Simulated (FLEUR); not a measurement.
# TePt (P6_3/mmc) in FLEUR: notebook

The runs below take TePt through band structure, equation of state, with r2SCAN.

Program: FLEUR MaX-R8.1 (later development tree). These are calculated values, not measurements. Logs are shortened: lines on timing, memory, paths and dates and some standing lists are left out, and cuts for length are marked.

## Step 1: Starting point

The structure is hexagonal, space group P6_3/mmc (No. 194). Conventional cell: a = 4.263 Å, b = 4.263 Å, c = 5.662 Å, α = 90.00°, β = 90.00°, γ = 120.00°. Pt (site symmetry -3m) is surrounded by 2 Pt at 2.83 Å and 6 Te at 2.84 Å. Around Te (site symmetry -6m2) lie 6 Pt at 2.84 Å.

Measurements of this composition are mostly on another form, of space group No. 166.

## Step 2: Band structure, r2SCAN

inp.xml reads:

```xml
<?xml version="1.0" encoding="UTF-8" standalone="no"?>
<fleurInput fleurInputVersion="0.39">
   <comment>
      TePt                                                                                                
   </comment>
   <calculationSetup>
      <cutoffs Kmax="4.1" Gmax="12.7" GmaxXC="12.7" numbands="0"/>
      <scfLoop itmax="80" minDistance="0.0001" maxIterBroyd="30" imix="Anderson" alpha="0.05" precondParam="0.0" spinf="2.0" sdNocoIR="T"/>
      <coreElectrons ctail="F" frcor="F" kcrel="0" coretail_lmax="0"/>
      <xcFunctional name="LibXC" relativisticCorrections="F">
         <LibXCName exchange="mgga_x_r2scan" correlation="mgga_c_r2scan"/>
         <AuxGGA exchange="117" correlation="130"/>
      </xcFunctional>
      <magnetism jspins="1"/>
      <soc l_soc="F" theta="0.0" phi="0.0" spav="F"/>
      <expertModes spex="0" secvar="F"/>
      <geometryOptimization l_f="F" forcealpha="1.0" forcemix="BFGS" epsdisp="0.00001" epsforce="0.00001"/>
      <ldaU l_linMix="F" mixParam="0.05" spinf="1.0"/>
   </calculationSetup>
   <cell>
      <bzIntegration valenceElectrons="80.0" mode="hist" fermiSmearingEnergy="0.00183747">
         <kPointListSelection listName="default-1"/>
         <!-- k-points included here -->
         <xi:include xmlns:xi="http://www.w3.org/2001/XInclude" href="kpts.xml"> </xi:include>
      </bzIntegration>
[... 40 lines left out ...]
         <lo type="SCLO" l="2" n="4" eDeriv="0"/>
         <lo type="SCLO" l="2" n="4" eDeriv="1"/>
         <lo type="SCLO" l="0" n="5" eDeriv="2"/>
         <lo type="SCLO" l="3" n="4" eDeriv="2"/>
      </species>
   </atomSpecies>
   <atomGroups>
      <atomGroup species="Platinum (Pt)">
         <relPos label="                   1">.0000000000 .0000000000 .0000000000</relPos>
         <relPos label="                   2">.0000000000 .0000000000 1.000/2.000</relPos>
         <force calculate="T" relaxXYZ="TTT"/>
      </atomGroup>
      <atomGroup species="Tellurium (Te)">
         <relPos label="                   3">1.000/3.000 -1.000/3.000 1.000/4.000</relPos>
         <relPos label="                   4">-1.000/3.000 1.000/3.000 -1.000/4.000</relPos>
         <force calculate="T" relaxXYZ="TTT"/>
      </atomGroup>
   </atomGroups>
   <output dos="F" band="F" slice="F">
      <checks vchk="F" cdinf="F"/>
      <bandDOS minEnergy="-.5*Htr" maxEnergy="0.5*Htr" sigma="0.015" storeEVData="T"/>
      <vacuumDOS vacdos="F" integ="F" star="F" nstars="0" locx1="0.0" locy1="0.0" locx2="0.0" locy2="0.0" nstm="0" tworkf="0.0"/>
      <unfoldingBand unfoldBand="F" supercellX="1" supercellY="1" supercellZ="1"/>
      <plotting iplot="0" polar="F">
         <plot TwoD="T" vec1="  1.0  0.0  0.0" vec2="  0.0  1.0  0.0" vec3="  0.0  0.0  1.0" zero="  0.0  0.0  0.0" file="plot"/>
      </plotting>
      <chargeDensitySlicing numkpt="0" minEigenval="0.0" maxEigenval="0.0" nnne="0" pallst="F"/>
      <specialOutput eonly="F"/>
      <moessbauerParams electricFieldGradient="T" isomerShift="T" coreHyperfine="T" valenceHyperfine="T"/>
      <magneticCircularDichroism mcd="F" energyLo="-10.0" energyUp="0.0"/>
   </output>
  <!-- We include the file relax.xml here to enable relaxations (see documentation) -->
  <xi:include xmlns:xi="http://www.w3.org/2001/XInclude" href="relax.xml"> <xi:fallback/> </xi:include>
</fleurInput>
```

crystal.txt reads:

```
TePt
&input cartesian=F /
4.2628798384  0.0000000000  0.0000000000
-2.1314399192  3.6917622333  0.0000000000
0.0000000000  0.0000000000  5.6617710000
1.8897261246
1.0 1.0 1.0

4
78 0.0000000000  0.0000000000  0.0000000000
78 0.0000000000  0.0000000000  0.5000000000
52 0.3333333333  0.6666666667  0.2500000000
52 0.6666666667  0.3333333333  0.7500000000

&kpt div1=7 div2=7 div3=5 gamma=T /
```

inp.xml (bands) reads:

```
<?xml version="1.0" encoding="UTF-8" standalone="no"?>
<fleurInput fleurInputVersion="0.39">
   <comment>
      TePt                                                                                                
   </comment>
   <calculationSetup>
      <cutoffs Kmax="4.1" Gmax="12.7" GmaxXC="12.7" numbands="0"/>
      <scfLoop itmax="80" minDistance="0.0001" maxIterBroyd="30" imix="Anderson" alpha="0.05" precondParam="0.0" spinf="2.0" sdNocoIR="T"/>
      <coreElectrons ctail="F" frcor="F" kcrel="0" coretail_lmax="0"/>
      <xcFunctional name="LibXC" relativisticCorrections="F">
         <LibXCName exchange="mgga_x_r2scan" correlation="mgga_c_r2scan"/>
         <AuxGGA exchange="117" correlation="130"/>
      </xcFunctional>
      <magnetism jspins="1"/>
      <soc l_soc="F" theta="0.0" phi="0.0" spav="F"/>
      <expertModes spex="0" secvar="F"/>
      <geometryOptimization l_f="F" forcealpha="1.0" forcemix="BFGS" epsdisp="0.00001" epsforce="0.00001"/>
      <ldaU l_linMix="F" mixParam="0.05" spinf="1.0"/>
   </calculationSetup>
   <cell>
      <bzIntegration valenceElectrons="80.0" mode="hist" fermiSmearingEnergy="0.00183747">
         <kPointListSelection listName="path-1"/>
         <!-- k-points included here -->
         <xi:include xmlns:xi="http://www.w3.org/2001/XInclude" href="kpts.xml"> </xi:include>
      </bzIntegration>
      <!-- symmetry operations included here -->
[... 39 lines left out ...]
         <lo type="SCLO" l="2" n="4" eDeriv="0"/>
         <lo type="SCLO" l="2" n="4" eDeriv="1"/>
         <lo type="SCLO" l="0" n="5" eDeriv="2"/>
         <lo type="SCLO" l="3" n="4" eDeriv="2"/>
      </species>
   </atomSpecies>
   <atomGroups>
      <atomGroup species="Platinum (Pt)">
         <relPos label="                   1">.0000000000 .0000000000 .0000000000</relPos>
         <relPos label="                   2">.0000000000 .0000000000 1.000/2.000</relPos>
         <force calculate="T" relaxXYZ="TTT"/>
      </atomGroup>
      <atomGroup species="Tellurium (Te)">
         <relPos label="                   3">1.000/3.000 -1.000/3.000 1.000/4.000</relPos>
         <relPos label="                   4">-1.000/3.000 1.000/3.000 -1.000/4.000</relPos>
         <force calculate="T" relaxXYZ="TTT"/>
      </atomGroup>
   </atomGroups>
   <output dos="F" band="T" slice="F">
      <checks vchk="F" cdinf="F"/>
      <bandDOS minEnergy="-.5*Htr" maxEnergy="0.5*Htr" sigma="0.015" storeEVData="T"/>
      <vacuumDOS vacdos="F" integ="F" star="F" nstars="0" locx1="0.0" locy1="0.0" locx2="0.0" locy2="0.0" nstm="0" tworkf="0.0"/>
      <unfoldingBand unfoldBand="F" supercellX="1" supercellY="1" supercellZ="1"/>
      <plotting iplot="0" polar="F">
         <plot TwoD="T" vec1="  1.0  0.0  0.0" vec2="  0.0  1.0  0.0" vec3="  0.0  0.0  1.0" zero="  0.0  0.0  0.0" file="plot"/>
      </plotting>
      <chargeDensitySlicing numkpt="0" minEigenval="0.0" maxEigenval="0.0" nnne="0" pallst="F"/>
      <specialOutput eonly="F"/>
      <moessbauerParams electricFieldGradient="T" isomerShift="T" coreHyperfine="T" valenceHyperfine="T"/>
      <magneticCircularDichroism mcd="F" energyLo="-10.0" energyUp="0.0"/>
   </output>
  <!-- We include the file relax.xml here to enable relaxations (see documentation) -->
  <xi:include xmlns:xi="http://www.w3.org/2001/XInclude" href="relax.xml"> <xi:fallback/> </xi:include>
</fleurInput>
```

Potentials or basis: all-electron, FLAPW.

Run with:

```sh
> inpgen -f crystal.txt -profile fastHighL
> # inp.xml edited to the form shown
> fleur_MPI
> fleur_MPI   # second run, on inp.xml (bands)
```

What it wrote:

```text
Welcome to FLEUR        (www.flapw.de)
      MaX-Release 8.1          (www.max-centre.eu)
 func_ids         498         497         498         497
 MetaGGA potential functional detected - V_tau will be computed
 Auxiliary Potential for radial basis: exchange=         117  correlation=         130
The functional 'Re-regularized SCAN exchange by Furness et al' is an exchange functional, it belongs to the 'MGGA' family and is defined in the reference(s):
[1] J. W. Furness, A. D. Kaplan, J. Ning, J. P. Perdew, and J. Sun.,  J. Phys. Chem. Lett. 11, 8208-8215 (2020)
[2] J. W. Furness, A. D. Kaplan, J. Ning, J. P. Perdew, and J. Sun.,  J. Phys. Chem. Lett. 11, 9248-9248 (2020)
The functional 'Re-regularized SCAN correlation by Furness et al' is a correlation functional, it belongs to the 'MGGA' family and is defined in the reference(s):
[1] J. W. Furness, A. D. Kaplan, J. Ning, J. P. Perdew, and J. Sun.,  J. Phys. Chem. Lett. 11, 8208-8215 (2020)
[2] J. W. Furness, A. D. Kaplan, J. Ning, J. P. Perdew, and J. Sun.,  J. Phys. Chem. Lett. 11, 9248-9248 (2020)
 Using same functional for VXC and EXC

 ========== k-point set info ==========
 Selected k-point list: default-1
 k-point list type: mesh
 7 x 7 x 5
 Number of k points: 24

 ------------Calculation Setup---------------------------
 Number of MPI-tasks      :            1
 Number of PE/node        :            1
 Number of OMP-threads    :            1
 Most efficient MPI parallelization for:
           1           2           3           4           6           8          12          24
 Additional eigenvalue parallelization possible
 Number of basis functions:          877
 Approximate size of matrices (H+S) per k-point:         0.011 GB
 --------------------------------------------------------
The functional 'Hammer, Hansen, and Norskov' is an exchange functional, it belongs to the 'GGA' family and is defined in the reference(s):
[... 6 lines left out ...]
 Reset of history
 Reset of history
 Iteration:     1   Distance:      44.85983309 me/bohr^3
The functional 'Hammer, Hansen, and Norskov' is an exchange functional, it belongs to the 'GGA' family and is defined in the reference(s):
[1] B. Hammer, L. B. Hansen, and J. K. Nørskov.,  Phys. Rev. B 59, 7413 (1999)
The functional 'Perdew, Burke & Ernzerhof' is a correlation functional, it belongs to the 'GGA' family and is defined in the reference(s):
[1] J. P. Perdew, K. Burke, and M. Ernzerhof.,  Phys. Rev. Lett. 77, 3865 (1996)
[2] J. P. Perdew, K. Burke, and M. Ernzerhof.,  Phys. Rev. Lett. 78, 1396 (1997)
 Using same functional for VXC and EXC
 Iteration:     2   Distance:      42.28731697 me/bohr^3
The functional 'Hammer, Hansen, and Norskov' is an exchange functional, it belongs to the 'GGA' family and is defined in the reference(s):
[1] B. Hammer, L. B. Hansen, and J. K. Nørskov.,  Phys. Rev. B 59, 7413 (1999)
The functional 'Perdew, Burke & Ernzerhof' is a correlation functional, it belongs to the 'GGA' family and is defined in the reference(s):
[1] J. P. Perdew, K. Burke, and M. Ernzerhof.,  Phys. Rev. Lett. 77, 3865 (1996)
[2] J. P. Perdew, K. Burke, and M. Ernzerhof.,  Phys. Rev. Lett. 78, 1396 (1997)
 Using same functional for VXC and EXC
 Iteration:     3   Distance:      40.15214828 me/bohr^3
The functional 'Hammer, Hansen, and Norskov' is an exchange functional, it belongs to the 'GGA' family and is defined in the reference(s):
[1] B. Hammer, L. B. Hansen, and J. K. Nørskov.,  Phys. Rev. B 59, 7413 (1999)
The functional 'Perdew, Burke & Ernzerhof' is a correlation functional, it belongs to the 'GGA' family and is defined in the reference(s):
[1] J. P. Perdew, K. Burke, and M. Ernzerhof.,  Phys. Rev. Lett. 77, 3865 (1996)
[2] J. P. Perdew, K. Burke, and M. Ernzerhof.,  Phys. Rev. Lett. 78, 1396 (1997)
 Using same functional for VXC and EXC
 Iteration:     4   Distance:       2.08309049 me/bohr^3
The functional 'Hammer, Hansen, and Norskov' is an exchange functional, it belongs to the 'GGA' family and is defined in the reference(s):
[1] B. Hammer, L. B. Hansen, and J. K. Nørskov.,  Phys. Rev. B 59, 7413 (1999)
The functional 'Perdew, Burke & Ernzerhof' is a correlation functional, it belongs to the 'GGA' family and is defined in the reference(s):
[1] J. P. Perdew, K. Burke, and M. Ernzerhof.,  Phys. Rev. Lett. 77, 3865 (1996)
[2] J. P. Perdew, K. Burke, and M. Ernzerhof.,  Phys. Rev. Lett. 78, 1396 (1997)
 Using same functional for VXC and EXC
 Iteration:     5   Distance:       1.17330738 me/bohr^3
The functional 'Hammer, Hansen, and Norskov' is an exchange functional, it belongs to the 'GGA' family and is defined in the reference(s):
[1] B. Hammer, L. B. Hansen, and J. K. Nørskov.,  Phys. Rev. B 59, 7413 (1999)
The functional 'Perdew, Burke & Ernzerhof' is a correlation functional, it belongs to the 'GGA' family and is defined in the reference(s):
[1] J. P. Perdew, K. Burke, and M. Ernzerhof.,  Phys. Rev. Lett. 77, 3865 (1996)
[2] J. P. Perdew, K. Burke, and M. Ernzerhof.,  Phys. Rev. Lett. 78, 1396 (1997)
 Using same functional for VXC and EXC
 Iteration:     6   Distance:       0.60844431 me/bohr^3
The functional 'Hammer, Hansen, and Norskov' is an exchange functional, it belongs to the 'GGA' family and is defined in the reference(s):
[1] B. Hammer, L. B. Hansen, and J. K. Nørskov.,  Phys. Rev. B 59, 7413 (1999)
The functional 'Perdew, Burke & Ernzerhof' is a correlation functional, it belongs to the 'GGA' family and is defined in the reference(s):
[1] J. P. Perdew, K. Burke, and M. Ernzerhof.,  Phys. Rev. Lett. 77, 3865 (1996)
[2] J. P. Perdew, K. Burke, and M. Ernzerhof.,  Phys. Rev. Lett. 78, 1396 (1997)
 Using same functional for VXC and EXC
[... 33 lines left out ...]
[2] J. P. Perdew, K. Burke, and M. Ernzerhof.,  Phys. Rev. Lett. 78, 1396 (1997)
 Using same functional for VXC and EXC
 Iteration:    12   Distance:       0.00339509 me/bohr^3
The functional 'Hammer, Hansen, and Norskov' is an exchange functional, it belongs to the 'GGA' family and is defined in the reference(s):
[1] B. Hammer, L. B. Hansen, and J. K. Nørskov.,  Phys. Rev. B 59, 7413 (1999)
The functional 'Perdew, Burke & Ernzerhof' is a correlation functional, it belongs to the 'GGA' family and is defined in the reference(s):
[1] J. P. Perdew, K. Burke, and M. Ernzerhof.,  Phys. Rev. Lett. 77, 3865 (1996)
[2] J. P. Perdew, K. Burke, and M. Ernzerhof.,  Phys. Rev. Lett. 78, 1396 (1997)
 Using same functional for VXC and EXC
 Iteration:    13   Distance:       0.00075685 me/bohr^3
The functional 'Hammer, Hansen, and Norskov' is an exchange functional, it belongs to the 'GGA' family and is defined in the reference(s):
[1] B. Hammer, L. B. Hansen, and J. K. Nørskov.,  Phys. Rev. B 59, 7413 (1999)
The functional 'Perdew, Burke & Ernzerhof' is a correlation functional, it belongs to the 'GGA' family and is defined in the reference(s):
[1] J. P. Perdew, K. Burke, and M. Ernzerhof.,  Phys. Rev. Lett. 77, 3865 (1996)
[2] J. P. Perdew, K. Burke, and M. Ernzerhof.,  Phys. Rev. Lett. 78, 1396 (1997)
 Using same functional for VXC and EXC
 Iteration:    14   Distance:       0.00078322 me/bohr^3
The functional 'Hammer, Hansen, and Norskov' is an exchange functional, it belongs to the 'GGA' family and is defined in the reference(s):
[1] B. Hammer, L. B. Hansen, and J. K. Nørskov.,  Phys. Rev. B 59, 7413 (1999)
The functional 'Perdew, Burke & Ernzerhof' is a correlation functional, it belongs to the 'GGA' family and is defined in the reference(s):
[1] J. P. Perdew, K. Burke, and M. Ernzerhof.,  Phys. Rev. Lett. 77, 3865 (1996)
[2] J. P. Perdew, K. Burke, and M. Ernzerhof.,  Phys. Rev. Lett. 78, 1396 (1997)
 Using same functional for VXC and EXC
 Iteration:    15   Distance:       0.00010423 me/bohr^3
The functional 'Hammer, Hansen, and Norskov' is an exchange functional, it belongs to the 'GGA' family and is defined in the reference(s):
[1] B. Hammer, L. B. Hansen, and J. K. Nørskov.,  Phys. Rev. B 59, 7413 (1999)
The functional 'Perdew, Burke & Ernzerhof' is a correlation functional, it belongs to the 'GGA' family and is defined in the reference(s):
[1] J. P. Perdew, K. Burke, and M. Ernzerhof.,  Phys. Rev. Lett. 77, 3865 (1996)
[2] J. P. Perdew, K. Burke, and M. Ernzerhof.,  Phys. Rev. Lett. 78, 1396 (1997)
 Using same functional for VXC and EXC
 Iteration:    16   Distance:       0.00002495 me/bohr^3

 ********************************************************************
 Run finished successfully
 Stop message:
   all done
 ********************************************************************
```

It took 2.7 min on 1 thread of Arm Neoverse V2, shared host; peak memory 0.11 GiB.

What came out:

```yaml
Free_energy: -1373735.9025 eV
Band_gap_along_the_path: none (metal or under the smearing width)
Valence_electrons_inside_the_program's_atomic_spheres: Pt 16.46; Te 19.56 (radii Pt 2.48, Te 2.49 bohr)
```

Levels at the corners of the path, in eV from the Fermi level:
| point | band 38 | band 39 | band 40 | band 41 | band 42 | band 43 |
| --- | --- | --- | --- | --- | --- | --- |
| Γ | -1.72 | 0.07 | 0.41 | 1.71 | 2.11 | 2.16 |
| M | -2.22 | -2.04 | -1.60 | 1.24 | 2.45 | 3.79 |
| K | -2.14 | -1.11 | -1.11 | -0.38 | -0.38 | 2.49 |
| Γ | -1.72 | 0.07 | 0.41 | 1.71 | 2.11 | 2.16 |
| A | -2.55 | 0.91 | 0.91 | 0.91 | 0.91 | 4.08 |
| L | -2.97 | -0.45 | -0.45 | 0.43 | 0.43 | 2.62 |
| H | -2.31 | -2.03 | -2.03 | 2.35 | 2.35 | 4.15 |
| A | -2.55 | 0.91 | 0.91 | 0.91 | 0.91 | 4.08 |
| L | -2.97 | -0.45 | -0.45 | 0.43 | 0.43 | 2.62 |
| M | -2.22 | -2.04 | -1.60 | 1.24 | 2.45 | 3.79 |
| K | -2.14 | -1.11 | -1.11 | -0.38 | -0.38 | 2.49 |
| H | -2.31 | -2.03 | -2.03 | 2.35 | 2.35 | 4.15 |

Core levels (eV from the Fermi level):
```tsv
atom	levels
1 Pt	1s1/2 -78314.5, 2s1/2 -13744.1, 2p1/2 -13169.8, 2p3/2 -11440.6, 3s1/2 -3225.5, 3p1/2 -2968.3, 3p3/2 -2588.2, 4s1/2 -690.4, 3d3/2 -2161.3, 3d5/2 -2079.4, 4p1/2 -581.4, 4p3/2 -490.9, 4d3/2 -312.7, 4d5/2 -295.9, 4f5/2 -68.3, 4f7/2 -64.8
2 Pt	1s1/2 -78314.5, 2s1/2 -13744.1, 2p1/2 -13169.8, 2p3/2 -11440.6, 3s1/2 -3225.5, 3p1/2 -2968.3, 3p3/2 -2588.2, 4s1/2 -690.4, 3d3/2 -2161.3, 3d5/2 -2079.4, 4p1/2 -581.4, 4p3/2 -490.9, 4d3/2 -312.7, 4d5/2 -295.9, 4f5/2 -68.3, 4f7/2 -64.8
3 Te	1s1/2 -31605.5, 2s1/2 -4842.1, 2p1/2 -4535.8, 2p3/2 -4261.3, 3s1/2 -960.7, 3p1/2 -834.9, 3p3/2 -783.7, 4s1/2 -160.4, 3d3/2 -562.1, 3d5/2 -551.4
4 Te	1s1/2 -31605.5, 2s1/2 -4842.1, 2p1/2 -4535.8, 2p3/2 -4261.3, 3s1/2 -960.7, 3p1/2 -834.9, 3p3/2 -783.7, 4s1/2 -160.4, 3d3/2 -562.1, 3d5/2 -551.4
```

Caveat: the meta-GGA is that of a development version, with a GGA for the radial functions and cores and without core tails; spin-orbit coupling is left out, which moves the levels of the heavy elements.

## Step 3: Equation of state, r2SCAN, 20.94 Å³/atom (volume scaled by 0.94)

Changes to inp.xml since step 2:

```diff
@@ -27,3 +27,3 @@
       <xi:include xmlns:xi="http://www.w3.org/2001/XInclude" href="sym.xml"> </xi:include>
-      <bulkLattice scale="1.0">
+      <bulkLattice scale="0.9795861087">
          <bravaisMatrix>
@@ -37,3 +37,3 @@
       <species name="Platinum (Pt)" element="Pt" atomicNumber="78">
-         <mtSphere radius="2.48" gridPoints="819" logIncrement="0.016"/>
+         <mtSphere radius="2.4" gridPoints="819" logIncrement="0.016"/>
          <atomicCutoffs lmax="10" lnonsphr="10"/>
@@ -54,3 +54,3 @@
       <species name="Tellurium (Te)" element="Te" atomicNumber="52">
-         <mtSphere radius="2.49" gridPoints="823" logIncrement="0.016"/>
+         <mtSphere radius="2.42" gridPoints="823" logIncrement="0.016"/>
          <atomicCutoffs lmax="10" lnonsphr="10"/>
```

Potentials or basis: all-electron, FLAPW.

Run with:

```sh
> inpgen -f crystal.txt -profile fastHighL
> # inp.xml edited to the form shown
> fleur_MPI
```

It took 2.1 min on 1 thread of Arm Neoverse V2, shared host; peak memory 0.11 GiB.

The run converged. Its results:

| Item | Value |
| --- | --- |
| Free energy | -1373735.8222 eV |
| Band gap on the k mesh | none (metal or under the smearing width) |
| Valence electrons inside the program's atomic spheres | Pt 16.26; Te 19.39 (radii Pt 2.4, Te 2.42 bohr) |

Caveat: the meta-GGA is that of a development version, with a GGA for the radial functions and cores and without core tails.

## Step 4: Equation of state, r2SCAN, 21.38 Å³/atom (volume scaled by 0.96)

Changes to inp.xml since step 3:

```diff
@@ -27,3 +27,3 @@
       <xi:include xmlns:xi="http://www.w3.org/2001/XInclude" href="sym.xml"> </xi:include>
-      <bulkLattice scale="0.9795861087">
+      <bulkLattice scale="0.9864848297">
          <bravaisMatrix>
```

Run with:

```sh
> inpgen -f crystal.txt -profile fastHighL
> # inp.xml edited to the form shown
> fleur_MPI
```

Run time: 2.2 min. Hardware: 1 thread of Arm Neoverse V2, shared host; peak memory 0.11 GiB.

The run converged. Its results:

| Quantity | Value |
| --- | --- |
| Free energy | -1373735.8768 eV |
| Band gap on the k mesh | none (metal or under the smearing width) |
| Valence electrons inside the program's atomic spheres | Pt 16.23; Te 19.37 (radii Pt 2.4, Te 2.42 bohr) |

Caveat: the meta-GGA is that of a development version, with a GGA for the radial functions and cores and without core tails.

[end of part 1 of 2]
